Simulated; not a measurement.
Crystal: Pt.

```
Pt
1.0
     0.00000    1.96090    1.96090
     1.96090    0.00000    1.96090
     1.96090    1.96090    0.00000
Pt
1
Direct
  0.00000 0.00000 0.00000
```

Base run:

```yaml
Program: an electronic-structure code
Functional: PBEsol
Potentials_or_basis: all-electron LAPW, non-relativistic
Cutoff: 270 eV (chosen from the basis error)
Basis_error_allowed: 0.001 eV/atom
k_mesh: 12 × 12 × 12
Occupations: fermi-dirac, width 0.05 eV
Spin: no spin polarisation
```

Its results: pressure 33.5 GPa.

Problem. The run is repeated on the same cell with these changes: potentials or basis from all-electron LAPW, non-relativistic to all-electron LAPW, scalar-relativistic. What comes out?

Solution. Pressure -0.6 GPa.

Caveats: the pressure on the cell as given is tens of GPa (some runs); relativity is left out, which matters for the heavier elements (some runs).

Time and hardware: two timed runs behind this (PBEsol band structure) took 13 s of wall time each, on one thread of Arm Neoverse V1. The hosts were shared with other jobs. The program was a development build.
